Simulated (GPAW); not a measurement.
# PrIn in GPAW: convergence with convergence criteria

Input of the first run (convergence criteria density=0.001 energy=0.01 eigenstates=0.0001); the others differ in this setting and in those tied to it:

run.py

```python
from ase.dft.bandgap import bandgap
from ase.io import read, write
from ase.units import GPa
from gpaw import GPAW, PW

atoms = read('POSCAR')
atoms.set_initial_magnetic_moments([2.0, 0.0])

calc = GPAW(mode=PW(800),
            xc='PBE',
            kpts={'size': (5, 5, 5), 'gamma': True},
            occupations={'name': 'fermi-dirac', 'width': 0.05},
            nbands=27,
            convergence={'density': 0.001, 'energy': 0.01, 'eigenstates': 0.0001},
            maxiter=100,
            txt='gpaw.txt')
atoms.calc = calc
energy = atoms.get_potential_energy()
forces = atoms.get_forces()
stress = atoms.get_stress()
calc.write('gs.gpw')
write('result.traj', atoms)
print(f'Energy: {energy:.6f} eV')
print('Forces (eV/A):')
print(forces.round(4))
print('Stress (GPa):', (stress / GPa).round(3))
print('Moments:', calc.get_magnetic_moments().round(3))
print('Fermi level:', round(calc.get_fermi_level(), 4), 'eV')
print(f'Gap: {bandgap(calc)[0]:.4f} eV, direct: {bandgap(calc, direct=True)[0]:.4f} eV')
```

POSCAR

```
PrIn
1.0
    3.8987302700      0.0000000000      0.0000000000
    0.0000000000      3.8987302700      0.0000000000
    0.0000000000      0.0000000000      3.8987302700
Pr In
1 1
Direct
    0.5000000000      0.5000000000      0.5000000000
    0.0000000000      0.0000000000      0.0000000000
```

Potentials or basis: GPAW PAW data sets (gpaw-data 1.2.1), pw.

Command:

```bash
$ OMP_NUM_THREADS=1 python run.py
```

The cell comes from a database or a generator and needn't be the stable form of this composition.

Hardware: 1 thread of Arm Neoverse V1, with other jobs on the host.

```
                        convergence criteria  energy less the tightest run, at zero smearing (meV/atom)  SCF cycles  CPU time (s)  peak memory (GiB)
density=0.001 energy=0.01 eigenstates=0.0001                                                       0.08          12            45               0.23
                                     default                                                       0.00          16            57               0.23
                  density=1e-05 energy=1e-05                                                       0.00          18            61               0.23
                 density=1e-05 forces=0.0001                                                       0.00          19            63               0.23
density=1e-06 energy=1e-06 eigenstates=1e-10                                                       0.00          20            71               0.23
```

Against the tightest run, the energy stays within 1 meV/atom from density=0.001 energy=0.01 eigenstates=0.0001 on. The tightest run that finished is the yardstick and may itself not be fully converged.

Caveat, for the tightest run too: one-centre terms of the f shell are cut off; the magnetic or orbital state may not be the lowest; spin-orbit coupling is left out, which moves the levels of the heavy elements; without U or exact exchange the f levels are misplaced, which can close gaps and shift moments and volumes. The state reached can hang on the start; a lower one may exist.
